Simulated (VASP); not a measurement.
The system is LaS.

```
La S
1.0
     0.00000    2.92700    2.92700
     2.92700    0.00000    2.92700
     2.92700    2.92700    0.00000
La S
1 1
Direct
  0.00000 0.00000 0.00000
  0.50000 0.50000 0.50000
```

```yaml
Program: VASP 6.6.1
Task: single point
Functional: PBE
Potentials_or_basis: VASP PAW PBE potentials, release 64 (La, S)
Cutoff: 520 eV
k_mesh: 8 × 8 × 8
Occupations: fermi-dirac, width 0.05 eV
Spin: no spin polarisation
```

On this cell: pressure 1.1 GPa; largest force zero by symmetry; band gap on the k mesh none (metal or under the smearing width).

The same run follows on a disturbed copy (atoms moved at random, drawn with an rms of 0.05 Å):

```
CELL_PARAMETERS angstrom
0.00000 2.92700 2.92700
2.92700 0.00000 2.92700
2.92700 2.92700 0.00000
ATOMIC_POSITIONS crystal
La 0.99622 0.01299 0.99032
S 0.51666 0.49436 0.49167
```

Task: What does the disturbed cell give?

Result: The energy (extrapolated to zero smearing) moves by +10.7 meV/atom; pressure 1.3 GPa; largest force 0.523 eV/Å; band gap on the k mesh none (metal or under the smearing width).

Forces on the atoms (eV/Å):
```
La  -0.323  0.409  0.034
S    0.323 -0.409 -0.034
```

Stress tensor (GPa, compression positive):
```
 1.29  0.09  0.01
 0.09  1.42 -0.01
 0.01 -0.01  1.09
```

Timing: of two timed runs behind this (PBE single point; inputs of 2 atoms), the shorter needed 25 s of wall time and the longer 3.9 min, on one MPI rank of Intel Xeon Platinum 8488C (Sapphire Rapids). Launch command: `mpirun -np 1 vasp_std > vasp.out`. The hosts were shared with other jobs, which can slow a run.
